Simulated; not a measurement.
**ScH2 (database structure): how the settings move a single-point run**

Aim: see which settings change the result for ScH2 (database structure), by how much, and at what cost.

Program: an electronic-structure code. Level of theory: reference: DFT PBE, plane waves, PAW, scalar-relativistic, no spin polarisation. These are calculated values, not measurements.

1 further run of the same task is left out (set aside as unsound or not needed).

**1. The structure to begin with**

Symmetry: Fm-3m, No. 225, cubic system. Conventional cell: a = 4.803 Å, b = 4.803 Å, c = 4.803 Å, α = 90.00°, β = 90.00°, γ = 90.00°. Around Sc (site symmetry m-3m) lie 8 H at 2.08 Å. H (site symmetry -43m) is surrounded by 4 Sc at 2.08 Å.

Coordinates:

```
Sc H
1.0
     0.00000    2.40163    2.40163
     2.40163    0.00000    2.40163
     2.40163    2.40163    0.00000
Sc H
1 2
Cartesian
  0.0000 0.0000 0.0000
  1.2008 1.2008 1.2008
  3.6024 3.6024 3.6024
```

**2. Baseline**

input.yaml reads:

```yaml
crystal:
  lattice:
    - [0.0, 2.401631, 2.401631]
    - [2.401631, 0.0, 2.401631]
    - [2.401631, 2.401631, 0.0]
  atoms:
    - { symbol: Sc, position: [0.0, 0.0, 0.0] }
    - { symbol: H, position: [0.25, 0.25, 0.25] }
    - { symbol: H, position: [0.75, 0.75, 0.75] }
  symmetry: { tolerance: 0.0003 }
kpoints:
  mp_grid: { grid: [6, 6, 6], shift: [0, 0, 0] }
magnetization:
  spin_polarized: false
scf:
  occupations: { method: fermi_dirac }
hamiltonian:
  pseudopotentials: { kind: paw }
  xc: pbe
basis:
  ecutwfc: 420
output:
  forces: true
  stress: true
  eigenvalues: true
```

Started as:

```
dft run input.yaml --threads 1 --pin off --max-ram 2560MiB --backend cpu --events-out ev --progress --plain --runs-dir out
```

**3. Changing settings: mp_grid.shift [0.5, 0.5, 0.5], chi_scale 0.3**

Changes to input.yaml since step 2:

```diff
@@ -11,3 +11,3 @@
 kpoints:
-  mp_grid: { grid: [6, 6, 6], shift: [0, 0, 0] }
+  mp_grid: { grid: [6, 6, 6], shift: [0.5, 0.5, 0.5] }
 magnetization:
@@ -16,2 +16,3 @@
   occupations: { method: fermi_dirac }
+  initial_density: { chi_scale: 0.3 }
 hamiltonian:
```

**4. Changing settings: scf.algorithm density_mixing, hubbard.sites [{species: Sc, l: d, u_eff: 2.0}], hubbard.double_counting amf**

Changes to input.yaml since step 2:

```diff
@@ -16,2 +16,3 @@
   occupations: { method: fermi_dirac }
+  algorithm: density_mixing
 hamiltonian:
@@ -19,2 +20,3 @@
   xc: pbe
+  hubbard: { sites: [{ species: Sc, l: d, u_eff: 2.0 }], double_counting: amf }
 basis:
@@ -25 +27,5 @@
   eigenvalues: true
+  write_density: true
+  write_potential: true
+  elf: true
+  volumetric_format: npy
```

**5. Changed: hubbard.sites [{species: Sc, l: d, u_eff: 6.0}], hubbard.double_counting fll**

Changes to input.yaml since step 2:

```diff
@@ -19,2 +19,3 @@
   xc: pbe
+  hubbard: { sites: [{ species: Sc, l: d, u_eff: 6.0 }], double_counting: fll }
 basis:
@@ -25 +26,5 @@
   eigenvalues: true
+  write_density: true
+  write_potential: true
+  elf: true
+  volumetric_format: npy
```

Before running it: what results should come out? Wanted: for each run, ending; energy change; pressure; gap; force.

**Answer**, as computed:

```
                                                                                                          run     ending                                        energy change  pressure (GPa)  gap (eV)  force (eV/Å)  cycles    time
                                                                                                    reference  converged                                                    0            -1.5      0.00          0.00       6  0.38 s
                                                              1: mp_grid.shift [0.5, 0.5, 0.5], chi_scale 0.3  converged                                        -2.2 meV/atom            -1.6      0.00          0.00       7  0.56 s
2: scf.algorithm density_mixing, hubbard.sites [{species: Sc, l: d, u_eff: 2.0}], hubbard.double_counting amf  converged  -1.0 meV/atom (U changed: no physical gain or loss)            -1.5      0.00          0.00       7  0.81 s
                              3: hubbard.sites [{species: Sc, l: d, u_eff: 6.0}], hubbard.double_counting fll  converged  +1.53 eV/atom (U changed: no physical gain or loss)             6.4      0.00          0.00       7  0.82 s
```

Times don't compare one to one where runs were asked for different outputs or read a saved state (see the inputs); cycles may leave out searches for a lower state.

Residual by cycle in the longest SCF loop of each run; runs are numbered as in the table. The quantity is the density residual dr2, in eV.

```
cycle  reference    run 1    run 2    run 3
    1     8.9e-5     1.48     1.81     3.17
    2     4.0e-6   0.0585   0.0883    0.122
    3     1.0e-6  0.00745  0.00875  0.00796
    4     1.8e-8   1.1e-4   2.6e-4   6.3e-4
    5    2.6e-10   1.1e-5   3.6e-5   1.3e-5
    6    7.1e-11   4.9e-8   2.3e-7   6.1e-8
    7          -  2.4e-10   6.2e-9  6.2e-10
```

What this shows: «mp_grid.shift [0.5, 0.5, 0.5], chi_scale 0.3» moves the energy by -2.2 meV/atom. A changed U is a change of model: its shifts are not errors of convergence.

The reference has limits of its own: it is run without spin, though an odd electron count or open d shells could carry moments; its mesh is coarse for a cell with so small a gap or none.

Run times: 4 timed runs behind this (inputs of 3 atoms) took 0.38 to 0.82 s of wall time each, on one thread of AMD EPYC 9R45 (Zen 5). The hosts were shared, and the program was a development build.
